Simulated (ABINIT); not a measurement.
Runs of ABINIT 10.8.3 (patched build) on MnSe. It takes space group Fm-3m (No. 225, cubic). The conventional cell has a = 5.469 Å, b = 5.469 Å, c = 5.469 Å, α = 90.00°, β = 90.00°, γ = 90.00°. Se (site symmetry m-3m) is surrounded by 6 Mn at 2.73 Å. Mn (site symmetry m-3m) is surrounded by 6 Se at 2.73 Å. The cell is a database's computed one.

```tsv
task	level	potentials or basis	k mesh	cutoff (eV)	fine-grid cutoff	mesh quality	gap on the mesh (eV)	pressure (GPa)	moment (μB)
single point	PBE	JTH PAW PBE v2.0	10 × 10 × 10	707	1306.15 eV	not flagged	none	-1.9	4.76
band structure	revPBE	JTH PAW PBE v2.0	8 × 8 × 8	707	1306.15 eV	not flagged	none	-0.3	4.74
single point	PBEsol	JTH PAW PBE v2.0	6 × 6 × 6	707	1306.15 eV	not flagged	none	-6.6	4.64
band structure	RPBE	JTH PAW PBE v2.0	8 × 8 × 8	707	1306.15 eV	not flagged	none	(b)	(a)
single point	PBEsol	JTH PAW PBE v2.0	3 × 3 × 3	707	1306.15 eV	coarse	none	-6.1	4.55
single point	LDA	JTH PAW LDA v2.0	10 × 10 × 10	463	925.187 eV	not flagged	none	-	4.65
band structure	HCTH407	JTH PAW PBE v2.0	8 × 8 × 8	707	1306.15 eV	not flagged	none	3.3	4.96
single point	PBE	JTH PAW PBE v2.0	3 × 3 × 3	707	1306.15 eV	coarse	none	-2.5	4.55
```

Alike in all rows: spin collinear, ferromagnetic start; cell as given; smearing fermi-dirac 0.05 eV.

Q: Fill in the values left out.

A: (a) 4.75; (b) 0.4.

Caveats: some runs use coarse meshes; a cell with one magnetic atom can't hold antiferromagnetic order, which such compounds often take; semilocal functionals often make such compounds metallic where correlation or magnetic order opens a gap, which also shifts bond lengths; the PAW data sets were made with another functional, which shifts forces and pressure a little (some runs).

A k mesh can miss the band edges, and the runs leave out spin-orbit coupling on Se.

A gap of «none» marks a metal or a gap under the smearing width.

Wall time of the runs with 2 atoms in the input: PBEsol single point (2 runs), 41 to 73 s each; LDA single point, 71 s; PBE single point (2 runs), 21 s to 2.5 min each; RPBE band structure, 3.7 min; revPBE band structure, 4 min; HCTH407 band structure, 5.3 min. They ran on one thread of Arm Neoverse V1. Launch command: `abinit run.abi > log 2>&1`. Each time covers all that its run computed. The hosts were shared with other jobs, which can slow a run.
